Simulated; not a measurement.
These are results of DFT PBE, scalar-relativistic, plane waves, PAW, not measurements. All cells share a 420 eV cutoff and Γ-centred k meshes spaced about 0.3 Å⁻¹ or finer (0.25 for metals, 2π included). No spin polarisation. Cell and atoms relax within the symmetry of the start, first on a coarse mesh.

One candidate of a structure search for LaPt₂ was a random cell (P6mm), with a guessed size:

```cif
data_structure
_symmetry_space_group_name_H-M 'P6mm'
_symmetry_Int_Tables_number 183
_cell_length_a 3.6555
_cell_length_b 3.6555
_cell_length_c 6.2187
_cell_angle_alpha 90.000
_cell_angle_beta 90.000
_cell_angle_gamma 120.000
_cell_volume 71.97
loop_
_atom_site_label
_atom_site_type_symbol
_atom_site_symmetry_multiplicity
_atom_site_Wyckoff_symbol
_atom_site_fract_x
_atom_site_fract_y
_atom_site_fract_z
_atom_site_occupancy
La1 La 1 a 0.00000 0.00000 0.23375 1
Pt1 Pt 2 b 0.33333 0.66667 0.76582 1
```

Question: What does it relax into?

Answer: It goes from P6mm at 24.0 Å³/atom to P6/mmm at 23.3 Å³/atom, and is of the AlB2 type. Conventional cell: a = 4.511 Å, c = 3.961 Å. La has 12 Pt at 3.27 Å, 2 La at 3.96 Å and 6 La at 4.51 Å; Pt is surrounded by 3 Pt at 2.60 Å and 6 La at 3.27 Å.

```
La Pt
1.0
     4.51134    0.00000    0.00000
    -2.25567    3.90694    0.00000
     0.00000    0.00000    3.96055
La Pt
1 2
Cartesian
  0.0000 0.0000 0.0000
  0.0000 2.6046 1.9803
  2.2557 1.3023 1.9803
```

Question: How far does this end lie above the lowest LaPt₂ cell of the search, and what is that cell?

Answer: It lies 89 meV/atom above the lowest cell, into which a cell as deposited in COD also relaxes. That cell is of the cubic Laves (C15) type. Space group Fd-3m (No. 227), cubic, a = 7.862 Å. La has 12 Pt at 3.26 Å and 4 La at 3.40 Å; Pt has 6 Pt at 2.78 Å and 6 La at 3.26 Å. Counting all near atoms (those within 1.25 times the shortest distance at each site; a plus sign parts nearer from farther groups), the guess's end has La 12+2, Pt 3 and the lowest cell has La 16, Pt 6+6. The lowest cell has 20.2 Å³/atom and no gap on its mesh; the guess's end has none either.

These runs have no spin–orbit coupling, which can matter for Pt. A magnetic state wasn't ruled out in cells without spin, among them P6/mmm. The guess's end is held by its symmetry and can be a saddle point. Forms with larger cells weren't tried and may lie lower. Some types were kept out of the candidates beforehand, so the set may lack a known form.

Timing: 5 of the runs behind this (inputs of 3 to 6 atoms; 1 unconverged or failed) lasted 28 to 63 s of wall time each (median 53 s), on one thread of AMD EPYC 7R43 (Zen 3). Launch command: `dft run input.yaml --threads 1 --pin off --max-ram 2560MiB --backend cpu --events-out ev --progress --plain --runs-dir out`. The hosts were shared, and the program was a development build.
